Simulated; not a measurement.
## TaMo: do energies and stresses tell the same story?

Method: DFT r2SCAN, scalar-relativistic, plane waves, PAW.

Plane waves to 500 eV, a k mesh through Γ of 16×16×10 on the computed 2-atom cell and Gaussian smearing (0.10 eV); no spin polarisation.

Relaxed cell: Cmmm, a = 3.223 Å, b = 4.652 Å, c = 4.453 Å, α = 90.00°, β = 90.00°, γ = 90.00°, 2 atoms in the primitive cell. Whether it is the stable form of this composition wasn't checked.

Energies at zero smearing and pressures from the stress tensor, at volumes with shape and atoms relaxed:
| V (Å³/atom) | E − E(first) (meV/atom) | P (GPa) |
| --- | --- | --- |
| 15.689 | 0.00 | 16.43 |
| 16.189 | -37.01 | 7.57 |
| 16.690 | -48.41 | -0.01 |
| 17.191 | -37.89 | -6.51 |
| 17.691 | -8.60 | -12.08 |

Check P = −dE/dV between neighbouring volumes, and get the bulk modulus from the pressures alone.

With 1 eV/Å³ = 160.2 GPa:
| middle V (Å³/atom) | −ΔE/ΔV (GPa) | mean P (GPa) |
| --- | --- | --- |
| 15.939 | 11.841 | 11.998 |
| 16.440 | 3.650 | 3.777 |
| 16.940 | -3.367 | -3.265 |
| 17.441 | -9.374 | -9.297 |

The two differ by 0.16 GPa at most. The mean of two end pressures misses the average over a step by about ΔV² P″/12, up to 0.12 GPa here; with that taken off 0.04 GPa remains. The stress is the derivative of the free energy, not of the energy at zero smearing, and with free energies 0.01 GPa remains. Around V = 16.690 Å³/atom, the two neighbours give B = −V ΔP/ΔV = 16.690 × 14.08 / 1.001 = 234.7 GPa, against B0 = 233.5 GPa from the Birch–Murnaghan fit of the energies.

Spin–orbit coupling is left out, which can shift energies with elements as heavy as these.

Wall time of the runs with 2 atoms in the input, where recorded: r2SCAN single point, 98 s; r2SCAN fixed-volume relaxation (4 runs), 1.7 to 2.3 min each; r2SCAN cell relaxation, 2.3 min. They ran on one thread (processor not recorded). Each time covers all that its run computed. The program was a development build.
